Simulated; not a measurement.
## What DFT gives for NaCuO₂

```xyz
8
Lattice="3.1635 1.3685 0.0000 3.1635 -1.3685 0.0000 6.2199 0.0000 -10.4476" Properties=species:S:1:pos:R:3 pbc="T T T"
Na    4.7185    0.0000   -2.6119
Na    7.8284    0.0000   -7.8357
O     2.8020    0.0000   -1.1633
O     5.9119    0.0000   -6.3871
O     6.6349    0.0000   -4.0605
O     9.7449    0.0000   -9.2843
Cu    0.0000    0.0000    0.0000
Cu    3.1099    0.0000   -5.2238
```

The numbers come from plane-wave PAW DFT: r2SCAN, with U_eff = 5.11 eV on Cu d (all-electron-ortho-atomic projectors), collinear spin, 500 eV, 7×7×2 Γ-centred k points, fermi-dirac occupations (width 0.0112 eV). Nothing was relaxed.

The state carries no moments; the state need not be the lowest.

**Charges.** Bader charges in e: Na +0.88, Cu +1.23, O -1.05. In the mean Cu gives up most and O takes most.
**Electronic structure.** The gap is 1.14 eV, indirect or between spins (the least direct gap found is 1.45 eV).
**Forces.** The largest is on O3 (and as large on other atoms): 0.20 eV/Å, components (-0.01, 0.00, -0.20). It makes 130° with the line to a nearest neighbour, Cu7 at 1.83 Å.
**Band edges.** Within 0.7 eV of the edges, the states project mainly on O p (85 %) and Cu d (13 %) below the gap and on O p (57 %) and Cu d (37 %) above it.
**Contacts.** O–Cu at 1.83 Å: least valence density 0.89 e/Å³ and ELF 0.30 there. Na–O at 2.35 Å: least valence density 0.13 e/Å³ and ELF 0.02 there, a closed-shell (ionic or weak) contact. Na–Na at 2.74 Å: least valence density 0.03 e/Å³ and ELF 0.01 there, so no covalent bond. Both are smooth PAW fields, read partly inside the augmentation spheres.

Origin: a database entry at a rescaled volume. Caveats: the input typed no starting moments.

Run time, from a saved density: 98 s on 1 thread of Arm Neoverse V2 (shared host), peak memory 1.1 GiB. The time holds forces, stress, Bader, DOS, bands, ELF.
